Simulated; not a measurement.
Take a crystal in which Ag has been replaced by Au on all its sites, with the cell rescaled by a rough guess (in some cases also distorted within its space group) and nothing relaxed:

```
Zr Au
1.0
    -1.78915    1.78915    4.54937
     1.78915   -1.78915    4.54937
     1.78915    1.78915   -4.54937
Zr Au
1 2
Direct
  0.00000 0.00000 0.00000
  0.67249 0.67249 0.00000
  0.32751 0.32751 0.00000
```

Theory: DFT PBE, scalar-relativistic, plane waves, PAW.

Cutoff 420 eV; k points 16×16×16 on the computed 3-atom cell (Γ-centred); Gaussian smearing, width 0.10 eV; no spin polarisation.

Problem. Will this cell want to expand or contract, and how hard?

Solution. The pressure is -2.8 GPa (positive in compression), so the cell would contract.

Problem. Is it a metal on this mesh?

Solution. Yes, a band crosses the Fermi level.

Problem. What is its energy against the elements in their standard states?

Solution. -0.594 eV/atom at this unrelaxed geometry, with the elements in the same functional.

Spin-orbit coupling is left out, which matters for the bands of heavy elements.

Cost: 3 timed runs behind this needed 5.2 to 51 s of wall time each, on one thread (processor not recorded). Of these: PBE single point, 51 s. Launch command of the longest: `dft run input.yaml --threads 1 --pin off --max-ram 1331MiB --backend cpu --events-out ev --progress --plain --runs-dir out`. The program was a development build.
